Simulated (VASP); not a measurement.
# Spin susceptibility from a Zeeman field: which k-point spacing (1/Å) is enough?

VASP 6.6.1, spin susceptibility from a Zeeman field. Wanted: spin response within 6 %; stoner enhancement within 4 %.

Each entry is the loosest tested value from which on all tighter ones lie within half of the tolerance of the tightest run of that material's series.

| Material | Functional | Spin response: k-point spacing (1/Å) | Stoner enhancement: k-point spacing (1/Å) |
|---|---|---|---|
| V (Im-3m) | PBE | 0.09 | 0.09 |
| Rh (Fm-3m) | PBEsol | 0.09 | 0.09 |
| PdIn (Pm-3m) | PBE | 0.09 | ≤ 0.25 |
| Mg (P6_3/mmc) | PBE | 0.1 | 0.1 |
| Ti (P6_3/mmc) | LDA | 0.18 | 0.18 |
| Tl (P6_3/mmc) | LDA | 0.18 | ≤ 0.25 |
| Al₂Pt (Fm-3m) | LDA | 0.18 | ≤ 0.25 |
| Au (Fm-3m) | LDA | 0.18 | ≤ 0.25 |

A ≤ means that even the loosest run tried was enough; a > means that the value before the tightest run was still off, so the need isn't settled.

Wall-clock times: PBEsol relaxation, 49 min; PBE relaxation (3 runs), 55 to 63 min each; LDA relaxation (4 runs), 24 min to 1.9 h each. They ran on 4 MPI ranks of various Intel Xeon processors. The times give a sense of scale, and aren't a controlled comparison. The hosts were shared, so the times are rough.
